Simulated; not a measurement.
# ZrS2 (P-3m1), ideal shear of a crystal plane

Computed with an electronic-structure code, DFT PBEsol, scalar-relativistic, plane waves, PAW. The runs took a 420 eV cutoff, a Γ-centred 7×5×3 mesh and Gaussian smearing (0.05 eV). No spin polarisation. Energies are free energies at this smearing, counted from the undisturbed cell; pressure is positive in compression.

Zero of the scan (relaxed at this level):

```xyz
12
Lattice="1.8137 -3.1414 0.0000 0.0000 0.0000 -5.8808 10.8822 6.2828 0.0000" Properties=species:S:1:pos:R:3 pbc="T T T"
Zr    3.1741   -0.2617    0.0000
Zr    4.9878    2.8797    0.0000
Zr    8.6152    2.8797    0.0000
Zr   10.4289    6.0211    0.0000
S     1.3605   -1.3088   -4.4277
S     3.1741    1.8326   -4.4277
S     6.8015    1.8326   -4.4277
S     8.6152    4.9740   -4.4277
S     1.3605    0.7855   -1.4531
S     4.9878    0.7855   -1.4531
S     6.8015    3.9269   -1.4531
S    10.4289    3.9269   -1.4531
```

The cell holds layers and no dispersion correction was added, so their binding is poorly described.

The cut lies on the cell's a–b face, a (1 0 0) plane (indices in the standard cell, whose axes needn't be the Cartesian ones shown) of area 21.33 Å², between layers 1.05 Å apart. Vector c is tilted by f times 0·a + 1·b (length 5.881 Å) with the atoms' Cartesian places fixed: one unrelaxed fault a cell. The traction is dγ/du, the slope of γ against the slip u in Å.

```csv
f,γ (mJ/m²),traction (GPa)
0.0000,0,0.0
0.0833,610,24.2
0.1667,2101,31.6
0.2500,3200,9.7
0.3333,3041,-12.9
0.4167,2359,-11.3
0.5000,2087,0.7
0.5833,2453,13.4
0.6667,3080,7.9
0.7500,2930,-14.5
0.8333,1824,-27.7
0.9167,552,-21.0
```

**Question.** Read off the first barrier and the stress needed to climb it, and compare with Frenkel's sinusoid.

**Answer.** The traction changes sign between f = 0.250 and 0.333, so by linear interpolation the first maximum lies at f = 0.286, a slip of 1.68 Å, with γ ≈ 3270 mJ/m², which stands in for the unstable fault energy γ_us, and the steepest sampled slope before it is 31.6 GPa. A sinusoid γ = γ_us sin²(πu/λ) with its maximum there has λ = 3.36 Å and a largest slope πγ_us/λ = 30.6 GPa (1 mJ/m² per Å = 0.01 GPa).

**Question.** Is there a metastable fault on this line?

**Answer.** The samples dip to a local minimum of 2087 mJ/m² at f = 0.500. If it survives relaxation and slip across the line, it is a planar fault that lets a dislocation split into partials, more widely the lower its energy (an antiphase boundary, where the slip puts unlike atoms in each other's places).

The cut is rigid; relaxing the faces lowers these energies and usually the stresses.

The gap closes along the scan, which can put kinks into the curve.

Cost: 12 runs of about 11 core-minutes in all, on Arm Neoverse V1 (shared hosts).